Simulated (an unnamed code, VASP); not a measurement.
## GaSi53N72 (Ga_Si) in two plane-wave programs

Wanted: the spread between two codes on one cell, functional and k mesh. Of the first pair: The structure shown is the start of the unnamed-code relaxation below; VASP solves that cell, so the two are compared at the walk's first step.

Program: the unnamed code. Level of theory: plane waves, with VASP 6.6.1 beside it; PBEsol. Results are calculated unless marked as measured.

## 1. The structure

The cell holds 126 atoms: 53 Si, 72 N and 1 Ga. Its edges and angles: a = 13.206 Å, b = 13.206 Å, c = 8.731 Å, α = 90.0°, β = 90.0°, γ = 120.0°. It derives from Si3N4 (Si3N4 (P6_3/m)). Nearest the centre at fractional (0.353, 0.473, 0.583): Ga126 at 0.05 Å, N79 at 1.74 Å, N88 at 1.75 Å, N112 at 1.78 Å, N84 at 1.79 Å, Si2 at 2.91 Å, Si37 at 2.96 Å, Si27 at 3.00 Å.

## 2. The unnamed code: relaxation, PBEsol

The unnamed code runs on its PAW soft_1 files.

The two programs are compared at the cell with which this relaxation starts, whose forces are those of its first step.

input.yaml

```yaml
crystal:
  lattice:
    - [11.43668588, 6.60297367, 0.0]
    - [-11.43668588, 6.60297367, 0.0]
    - [0.0, 0.0, 8.73076733]
  atoms:
    - { symbol: Si, position: [0.01950046, 0.80655545, 0.25] }
    - { symbol: Si, position: [0.3528338, 0.47322211, 0.25] }
    - { symbol: Si, position: [0.68616713, 0.13988878, 0.25] }
    - { symbol: Si, position: [0.21294502, 0.01950046, 0.08333333] }
    - { symbol: Si, position: [0.54627835, 0.68616713, 0.08333333] }
    - { symbol: Si, position: [0.87961168, 0.3528338, 0.08333333] }
    - { symbol: Si, position: [0.13988878, 0.45372165, 0.08333333] }
    - { symbol: Si, position: [0.47322211, 0.12038832, 0.08333333] }
    - { symbol: Si, position: [0.80655545, 0.78705498, 0.08333333] }
    - { symbol: Si, position: [0.19344455, 0.21294502, 0.25] }
    - { symbol: Si, position: [0.52677789, 0.87961168, 0.25] }
    - { symbol: Si, position: [0.86011122, 0.54627835, 0.25] }
    - { symbol: Si, position: [0.12038832, 0.6471662, 0.25] }
    - { symbol: Si, position: [0.45372165, 0.31383287, 0.25] }
    - { symbol: Si, position: [0.78705498, 0.98049954, 0.25] }
    - { symbol: Si, position: [0.31383287, 0.86011122, 0.08333333] }
    - { symbol: Si, position: [0.6471662, 0.52677789, 0.08333333] }
    - { symbol: Si, position: [0.98049954, 0.19344455, 0.08333333] }
    - { symbol: "N", position: [0.0, 0.66666667, 0.25] }
    - { symbol: "N", position: [0.33333333, 0.33333333, 0.25] }
    - { symbol: "N", position: [0.66666667, 0.0, 0.25] }
    - { symbol: "N", position: [0.0, 0.33333333, 0.08333333] }
    - { symbol: "N", position: [0.33333333, 0.0, 0.08333333] }
    - { symbol: "N", position: [0.66666667, 0.66666667, 0.08333333] }
    - { symbol: "N", position: [0.21345843, 0.45653274, 0.25] }
    - { symbol: "N", position: [0.54679176, 0.12319941, 0.25] }
    - { symbol: "N", position: [0.8801251, 0.78986608, 0.25] }
    - { symbol: "N", position: [0.09025902, 0.8801251, 0.08333333] }
    - { symbol: "N", position: [0.42359235, 0.54679176, 0.08333333] }
    - { symbol: "N", position: [0.75692569, 0.21345843, 0.08333333] }
    - { symbol: "N", position: [0.12319941, 0.57640765, 0.08333333] }
    - { symbol: "N", position: [0.45653274, 0.24307431, 0.08333333] }
    - { symbol: "N", position: [0.78986608, 0.90974098, 0.08333333] }
    - { symbol: "N", position: [0.21013392, 0.09025902, 0.25] }
    - { symbol: "N", position: [0.54346726, 0.75692569, 0.25] }
    - { symbol: "N", position: [0.87680059, 0.42359235, 0.25] }
    - { symbol: "N", position: [0.1198749, 0.21013392, 0.08333333] }
    - { symbol: "N", position: [0.45320824, 0.87680059, 0.08333333] }
    - { symbol: "N", position: [0.78654157, 0.54346726, 0.08333333] }
    - { symbol: "N", position: [0.24307431, 0.78654157, 0.25] }
    - { symbol: "N", position: [0.57640765, 0.45320824, 0.25] }
    - { symbol: "N", position: [0.90974098, 0.1198749, 0.25] }
    - { symbol: Si, position: [0.01950046, 0.80655545, 0.58333333] }
    - { symbol: Ga, position: [0.3528338, 0.47322211, 0.58333333] }
    - { symbol: Si, position: [0.68616713, 0.13988878, 0.58333333] }
    - { symbol: Si, position: [0.21294502, 0.01950046, 0.41666667] }
    - { symbol: Si, position: [0.54627835, 0.68616713, 0.41666667] }
    - { symbol: Si, position: [0.87961168, 0.3528338, 0.41666667] }
    - { symbol: Si, position: [0.13988878, 0.45372165, 0.41666667] }
    - { symbol: Si, position: [0.47322211, 0.12038832, 0.41666667] }
    - { symbol: Si, position: [0.80655545, 0.78705498, 0.41666667] }
    - { symbol: Si, position: [0.19344455, 0.21294502, 0.58333333] }
    - { symbol: Si, position: [0.52677789, 0.87961168, 0.58333333] }
    - { symbol: Si, position: [0.86011122, 0.54627835, 0.58333333] }
    - { symbol: Si, position: [0.12038832, 0.6471662, 0.58333333] }
    - { symbol: Si, position: [0.45372165, 0.31383287, 0.58333333] }
    - { symbol: Si, position: [0.78705498, 0.98049954, 0.58333333] }
    - { symbol: Si, position: [0.31383287, 0.86011122, 0.41666667] }
    - { symbol: Si, position: [0.6471662, 0.52677789, 0.41666667] }
    - { symbol: Si, position: [0.98049954, 0.19344455, 0.41666667] }
    - { symbol: "N", position: [0.0, 0.66666667, 0.58333333] }
    - { symbol: "N", position: [0.33333333, 0.33333333, 0.58333333] }
    - { symbol: "N", position: [0.66666667, 0.0, 0.58333333] }
    - { symbol: "N", position: [0.0, 0.33333333, 0.41666667] }
    - { symbol: "N", position: [0.33333333, 0.0, 0.41666667] }
    - { symbol: "N", position: [0.66666667, 0.66666667, 0.41666667] }
    - { symbol: "N", position: [0.21345843, 0.45653274, 0.58333333] }
    - { symbol: "N", position: [0.54679176, 0.12319941, 0.58333333] }
    - { symbol: "N", position: [0.8801251, 0.78986608, 0.58333333] }
    - { symbol: "N", position: [0.09025902, 0.8801251, 0.41666667] }
    - { symbol: "N", position: [0.42359235, 0.54679176, 0.41666667] }
    - { symbol: "N", position: [0.75692569, 0.21345843, 0.41666667] }
    - { symbol: "N", position: [0.12319941, 0.57640765, 0.41666667] }
    - { symbol: "N", position: [0.45653274, 0.24307431, 0.41666667] }
    - { symbol: "N", position: [0.78986608, 0.90974098, 0.41666667] }
    - { symbol: "N", position: [0.21013392, 0.09025902, 0.58333333] }
    - { symbol: "N", position: [0.54346726, 0.75692569, 0.58333333] }
    - { symbol: "N", position: [0.87680059, 0.42359235, 0.58333333] }
    - { symbol: "N", position: [0.1198749, 0.21013392, 0.41666667] }
    - { symbol: "N", position: [0.45320824, 0.87680059, 0.41666667] }
    - { symbol: "N", position: [0.78654157, 0.54346726, 0.41666667] }
    - { symbol: "N", position: [0.24307431, 0.78654157, 0.58333333] }
    - { symbol: "N", position: [0.57640765, 0.45320824, 0.58333333] }
    - { symbol: "N", position: [0.90974098, 0.1198749, 0.58333333] }
    - { symbol: Si, position: [0.01950046, 0.80655545, 0.91666667] }
    - { symbol: Si, position: [0.3528338, 0.47322211, 0.91666667] }
    - { symbol: Si, position: [0.68616713, 0.13988878, 0.91666667] }
    - { symbol: Si, position: [0.21294502, 0.01950046, 0.75] }
    - { symbol: Si, position: [0.54627835, 0.68616713, 0.75] }
    - { symbol: Si, position: [0.87961168, 0.3528338, 0.75] }
    - { symbol: Si, position: [0.13988878, 0.45372165, 0.75] }
    - { symbol: Si, position: [0.47322211, 0.12038832, 0.75] }
    - { symbol: Si, position: [0.80655545, 0.78705498, 0.75] }
    - { symbol: Si, position: [0.19344455, 0.21294502, 0.91666667] }
    - { symbol: Si, position: [0.52677789, 0.87961168, 0.91666667] }
    - { symbol: Si, position: [0.86011122, 0.54627835, 0.91666667] }
    - { symbol: Si, position: [0.12038832, 0.6471662, 0.91666667] }
    - { symbol: Si, position: [0.45372165, 0.31383287, 0.91666667] }
    - { symbol: Si, position: [0.78705498, 0.98049954, 0.91666667] }
    - { symbol: Si, position: [0.31383287, 0.86011122, 0.75] }
    - { symbol: Si, position: [0.6471662, 0.52677789, 0.75] }
    - { symbol: Si, position: [0.98049954, 0.19344455, 0.75] }
    - { symbol: "N", position: [0.0, 0.66666667, 0.91666667] }
    - { symbol: "N", position: [0.33333333, 0.33333333, 0.91666667] }
    - { symbol: "N", position: [0.66666667, 0.0, 0.91666667] }
    - { symbol: "N", position: [0.0, 0.33333333, 0.75] }
    - { symbol: "N", position: [0.33333333, 0.0, 0.75] }
    - { symbol: "N", position: [0.66666667, 0.66666667, 0.75] }
    - { symbol: "N", position: [0.21345843, 0.45653274, 0.91666667] }
    - { symbol: "N", position: [0.54679176, 0.12319941, 0.91666667] }
    - { symbol: "N", position: [0.8801251, 0.78986608, 0.91666667] }
    - { symbol: "N", position: [0.09025902, 0.8801251, 0.75] }
    - { symbol: "N", position: [0.42359235, 0.54679176, 0.75] }
    - { symbol: "N", position: [0.75692569, 0.21345843, 0.75] }
    - { symbol: "N", position: [0.12319941, 0.57640765, 0.75] }
    - { symbol: "N", position: [0.45653274, 0.24307431, 0.75] }
    - { symbol: "N", position: [0.78986608, 0.90974098, 0.75] }
    - { symbol: "N", position: [0.21013392, 0.09025902, 0.91666667] }
    - { symbol: "N", position: [0.54346726, 0.75692569, 0.91666667] }
    - { symbol: "N", position: [0.87680059, 0.42359235, 0.91666667] }
    - { symbol: "N", position: [0.1198749, 0.21013392, 0.75] }
    - { symbol: "N", position: [0.45320824, 0.87680059, 0.75] }
    - { symbol: "N", position: [0.78654157, 0.54346726, 0.75] }
    - { symbol: "N", position: [0.24307431, 0.78654157, 0.91666667] }
    - { symbol: "N", position: [0.57640765, 0.45320824, 0.91666667] }
    - { symbol: "N", position: [0.90974098, 0.1198749, 0.91666667] }
  host:
    repeats: [1, 1, 3]
    atoms:
      - { symbol: Si, position: [0.01950046, 0.80655545, 0.75] }
      - { symbol: Si, position: [0.3528338, 0.47322211, 0.75] }
      # ... 40 more atoms of the perfect host
basis:
  ecutwfc: 420
  xc_grid: 2
hamiltonian:
  xc: pbesol
  pseudopotentials: { kind: paw, paw: { folder: soft_1 }, xc_functional: pbe }
kpoints:
  mp_grid: { grid: [1, 1, 1], shift: [0.25, 0.25, 0.25] }
magnetization:
  spin_polarized: true
  initial_magnetization: 1
  spin_locking: { lock_magnetization: hard }
scf:
  occupations: { method: fixed }
  max_iter: 100
output:
  forces: true
  charged_corrections:
    epsilon: [4.29, 4.29, 4.37]
    static_epsilon: [8.29, 8.29, 8.25]
    defect_position: [0.352834, 0.473222, 0.583333]
relax:
  f_tol: 0.02
  max_steps: 80
  random_displacement: { amplitude: 0.05, seed: 774 }
checkpoint:
  write: "../q0_M1.relax.run"
  compress: false
  write_wavefunctions: true
  write_every: 100000
```

The run is started by

```sh
dft run input.yaml --threads 4 --pin off --max-ram 15073MiB --backend cpu --events-out ev --progress --plain --runs-dir out
```

Numbers of over 12 decimals in the logs are rounded to 6 here.

The program printed:

```text
Engine: dft, x86_64-unknown-linux-gnu
Pseudopotentials: kind: paw
Pseudopotential: Si, paw, valence charge 4, recommended cutoff 420 eV (normal), soft_1/Si.paw
Pseudopotential: N, paw, valence charge 5, recommended cutoff 420 eV (normal), soft_1/N.paw
Pseudopotential: Ga, paw, valence charge 13, recommended cutoff 420 eV (normal), soft_1/Ga.paw
Functional definition: PBEsol
  exchange = pbesol_x
  correlation = pbesol_c
Crystal: 126 atoms, lattice volume = 1318.628 Å³
Basis set: ecut = 420 eV, 25805 PW (Γ), exchange–correlation on 180×180×120 points (8 copies of the dense FFT grid, shifted against one another)
Bands: 419, of which v1, the nominal top of the filled ones, is band 293 counted from 1 (292 counted from 0)
Symmetry: 1 space group operations
k-points: 1
Non-local potential: Si, projectors of the file, l = 0: 2, l = 1: 2, l = 2: 1
Non-local potential: N, projectors of the file, l = 0: 2, l = 1: 2, l = 2: 1
Non-local potential: Ga, projectors of the file, l = 0: 2, l = 1: 2, l = 2: 3, l = 3: 1
PAW form: soft (Blöchl's): semilocal exchange-correlation on the pseudo side does not see the compensation charge
PAW frozen core: Si, regenerated for the run's functional, and the local potential with it (the file was generated under x = pbe(κ = 0.804, μ = 0.219515), c = pbe(β = 0.066725))
PAW frozen core: N, regenerated for the run's functional, and the local potential with it (the file was generated under x = pbe(κ = 0.804, μ = 0.219515), c = pbe(β = 0.066725))
PAW frozen core: Ga, regenerated for the run's functional, and the local potential with it (the file was generated under x = pbe(κ = 0.804, μ = 0.219515), c = pbe(β = 0.066725))
PAW one-centre angular grid: Si, 110 points (default); XC on 64 Gauss nodes
PAW one-centre angular grid: N, 110 points (default); XC on 64 Gauss nodes
PAW one-centre angular grid: Ga, 590 points (default); XC on 64 Gauss nodes
Initial density: superposition of atomic densities (chi_scale 0.1, normalization cell, long waves kept (reshape's long-wave potential 0.28 eV rms))
Starting moments: Σ|m| = 1 μB on 126 of 126 sites
Initial wavefunctions: pseudopotential atomic-orbital guess
Functional: x = pbesol(κ = 0.804, μ = 0.123457), c = pbesol(β = 0.046)
SCF iter   1: F=—  HF=-64174.361014 eV  |F-HF|=—  |Δ(HF+E_count)|=         —  Δρ=7.43e-2 (↑7.43e-2 ↓7.38e-2)  dr2=3.07e2  dr2_m=7.63e-2  M=1.000 μB ∫|m|=1.015 μB  β_m=0.30  ethr=3.10e-3  ⟨swp⟩=7.0  Hψ=3318  notcnv=0  defer=242
preconditioner: auto → Resta (q_TF=auto, 2.383 Å⁻¹)  ε∞=3.5  [insulator: Δε(μ)=0.097 eV  Ē_g=15.520 eV  n_scr=282 (ndim 8)  ℏωp=24.7 eV  f_vac=0.010  ε∞_Penn≈3.5]
spin=Collinear: Resta preconditioning applied to the charge; magnetization (m = ρ↑ − ρ↓) channel mixes plain (no charge-response kernel on spin).
SCF iter   2: F=—  HF=-64100.374990 eV  |F-HF|=—  |Δ(HF+E_count)|=    7.40e1  Δρ=3.81e-2 (↑3.81e-2 ↓3.78e-2)  dr2=7.96e1  dr2_m=1.58e-2  M=1.000 μB ∫|m|=1.023 μB  β_m=0.44  ethr=3.10e-3  ⟨swp⟩=3.0  Hψ=1455  notcnv=0  defer=247
SCF iter   3: F=—  HF=-64078.115148 eV  |F-HF|=—  |Δ(HF+E_count)|=    2.23e1  Δρ=1.59e-2 (↑1.39e-2 ↓1.59e-2)  dr2=7.10e0  dr2_m=1.55e-1  M=1.000 μB ∫|m|=1.107 μB  β_m=0.63  ethr=3.10e-3  ⟨swp⟩=4.0  Hψ=1632  notcnv=0  defer=248
SCF iter   4: F=—  HF=-64077.686305 eV  |F-HF|=—  |Δ(HF+E_count)|=   4.29e-1  Δρ=9.98e-3 (↑6.14e-3 ↓9.98e-3)  dr2=4.49e0  dr2_m=9.93e-2  M=1.000 μB ∫|m|=1.140 μB  β_m=0.59  ethr=1.21e-3  ⟨swp⟩=4.5  Hψ=1259  notcnv=0  defer=248
SCF iter   5: F=—  HF=-64077.028915 eV  |F-HF|=—  |Δ(HF+E_count)|=   6.57e-1  Δρ=4.76e-3 (↑1.69e-3 ↓4.76e-3)  dr2=6.80e-1  dr2_m=5.80e-2  M=1.000 μB ∫|m|=1.104 μB  β_m=0.63  ethr=7.68e-4  ⟨swp⟩=3.5  Hψ=1016  notcnv=0  defer=248
SCF iter   6: F=—  HF=-64077.043387 eV  |F-HF|=—  |Δ(HF+E_count)|=   1.45e-2  Δρ=2.88e-3 (↑1.31e-3 ↓2.88e-3)  dr2=2.75e-1  dr2_m=1.36e-2  M=1.000 μB ∫|m|=1.091 μB  β_m=0.53  ethr=1.16e-4  ⟨swp⟩=4.0  Hψ=917  notcnv=0  defer=249
SCF iter   7: F=—  HF=-64077.018364 eV  |F-HF|=—  |Δ(HF+E_count)|=   2.50e-2  Δρ=1.16e-3 (↑5.38e-4 ↓1.16e-3)  dr2=6.10e-2  dr2_m=3.14e-3  M=1.000 μB ∫|m|=1.081 μB  β_m=0.67  ethr=4.69e-5  ⟨swp⟩=2.5  Hψ=956  notcnv=0  defer=249
SCF iter   8: F=—  HF=-64077.040706 eV  |F-HF|=—  |Δ(HF+E_count)|=   2.23e-2  Δρ=2.71e-3 (↑3.99e-4 ↓2.71e-3)  dr2=2.44e-1  dr2_m=2.05e-2  M=1.000 μB ∫|m|=1.095 μB  β_m=0.52  ethr=1.04e-5  ⟨swp⟩=5.0  Hψ=1009  notcnv=0  defer=249  recentre
SCF iter   9: F=—  HF=-64077.026345 eV  |F-HF|=—  |Δ(HF+E_count)|=   1.44e-2  Δρ=4.38e-4 (↑2.33e-4 ↓4.38e-4)  dr2=7.03e-3  dr2_m=4.04e-4  M=1.000 μB ∫|m|=1.083 μB  β_m=0.61  ethr=1.04e-5  ⟨swp⟩=4.0  Hψ=897  notcnv=0  defer=249
SCF iter  10: F=—  HF=-64077.029990 eV  |F-HF|=—  |Δ(HF+E_count)|=   3.64e-3  Δρ=4.17e-4 (↑1.29e-4 ↓4.17e-4)  dr2=5.09e-3  dr2_m=3.89e-4  M=1.000 μB ∫|m|=1.082 μB  β_m=0.51  ethr=1.20e-6  ⟨swp⟩=2.0  Hψ=1248  notcnv=0  defer=249
[...]
- { symbol: N, position: [0.333451, 0.333968, 0.250431] }
    - { symbol: N, position: [0.667347, 0.00116446, 0.249745] }
    - { symbol: N, position: [-0.000723174, 0.333234, 0.083067] }
    - { symbol: N, position: [0.332868, -0.000260775, 0.082994] }
    - { symbol: N, position: [0.666456, 0.666603, 0.083068] }
    - { symbol: N, position: [0.211658, 0.455117, 0.249928] }
    - { symbol: N, position: [0.546055, 0.121861, 0.249301] }
    - { symbol: N, position: [0.880662, 0.790692, 0.249294] }
    - { symbol: N, position: [0.090514, 0.880176, 0.082963] }
    - { symbol: N, position: [0.422726, 0.548097, 0.082872] }
    - { symbol: N, position: [0.756461, 0.214041, 0.083244] }
    - { symbol: N, position: [0.122169, 0.575963, 0.083067] }
    - { symbol: N, position: [0.456082, 0.242934, 0.083319] }
    - { symbol: N, position: [0.790527, 0.910200, 0.083066] }
    - { symbol: N, position: [0.210317, 0.090179, 0.250045] }
    - { symbol: N, position: [0.548282, 0.761304, 0.247937] }
    - { symbol: N, position: [0.875493, 0.423504, 0.249702] }
    - { symbol: N, position: [0.119932, 0.210021, 0.082992] }
    - { symbol: N, position: [0.453372, 0.877519, 0.082966] }
    - { symbol: N, position: [0.786430, 0.544238, 0.083247] }
    - { symbol: N, position: [0.242935, 0.786041, 0.249428] }
    - { symbol: N, position: [0.577040, 0.453011, 0.249803] }
    - { symbol: N, position: [0.909558, 0.119759, 0.249346] }
    - { symbol: Si, position: [0.019989, 0.806224, 0.582996] }
    - { symbol: Ga, position: [0.355282, 0.475714, 0.582943] }
    - { symbol: Si, position: [0.685334, 0.139328, 0.583248] }
    - { symbol: Si, position: [0.212167, 0.017686, 0.415955] }
    - { symbol: Si, position: [0.548584, 0.688270, 0.413866] }
    - { symbol: Si, position: [0.877826, 0.352453, 0.416211] }
    - { symbol: Si, position: [0.137281, 0.453036, 0.416575] }
    - { symbol: Si, position: [0.472882, 0.118815, 0.416123] }
    - { symbol: Si, position: [0.808172, 0.788373, 0.416538] }
    - { symbol: Si, position: [0.191199, 0.208467, 0.583017] }
    - { symbol: Si, position: [0.526864, 0.878799, 0.582965] }
    - { symbol: Si, position: [0.859560, 0.546268, 0.583248] }
    - { symbol: Si, position: [0.119628, 0.646156, 0.583106] }
    - { symbol: Si, position: [0.455359, 0.311871, 0.583379] }
    - { symbol: Si, position: [0.787047, 0.980687, 0.583046] }
    - { symbol: Si, position: [0.313724, 0.858911, 0.416338] }
    - { symbol: Si, position: [0.646701, 0.527534, 0.416672] }
    - { symbol: Si, position: [0.979717, 0.193358, 0.416049] }
    - { symbol: N, position: [-0.00047552, 0.666253, 0.583150] }
[...]
- { symbol: Si, position: [0.019275, 0.806245, 0.916923] }
    - { symbol: Si, position: [0.352943, 0.475788, 0.916990] }
    - { symbol: Si, position: [0.686014, 0.140265, 0.916832] }
    - { symbol: Si, position: [0.212101, 0.017662, 0.750008] }
    - { symbol: Si, position: [0.548500, 0.688255, 0.751911] }
    - { symbol: Si, position: [0.877814, 0.352432, 0.750198] }
    - { symbol: Si, position: [0.137253, 0.453008, 0.749494] }
[...]
- { symbol: Si, position: [0.527647, 0.880757, 0.916719] }
    - { symbol: Si, position: [0.859340, 0.546321, 0.916567] }
    - { symbol: Si, position: [0.119652, 0.647036, 0.916887] }
    - { symbol: Si, position: [0.454578, 0.314124, 0.916274] }
    - { symbol: Si, position: [0.786933, 0.980452, 0.916573] }
    - { symbol: Si, position: [0.313734, 0.858893, 0.749744] }
    - { symbol: Si, position: [0.646669, 0.527541, 0.749822] }
    - { symbol: Si, position: [0.979708, 0.193310, 0.750016] }
[...]
- { symbol: N, position: [0.548389, 0.761366, 0.917828] }
    - { symbol: N, position: [0.875438, 0.423467, 0.916701] }
    - { symbol: N, position: [0.118635, 0.208682, 0.749605] }
    - { symbol: N, position: [0.453397, 0.876501, 0.749795] }
    - { symbol: N, position: [0.786150, 0.543713, 0.749782] }
    - { symbol: N, position: [0.242919, 0.786027, 0.916651] }
    - { symbol: N, position: [0.577029, 0.453015, 0.916745] }
    - { symbol: N, position: [0.909512, 0.119743, 0.916753] }
```

It took 6.1 min on 4 threads of Intel Xeon Platinum 8259CL at 2.50GHz (Skylake/Cascade Lake), shared host; peak memory 5.7 GiB.

Reading the cycles: dr2 is the Hartree energy of the density residual (eV), the measure of convergence; HF is the Harris–Foulkes estimate of the energy, which meets the free energy F at convergence.

(Continued in part 2 of 2.)

[Lines on the potential files, build, host, timing and source positions are cut from VASP's logs without a mark.]

[Logs are printed without paths, hosts, clocks, repeated set-up lines and the standing remarks that a program may print on its own settings, such as how far it seeks lower states.]

[Hosts, paths, dates, database ids (printed as entryN), source tags and the programs' standing remarks are cut or masked in the printed files.]

[VASP runs that did not converge can be left out without a line of their own.]
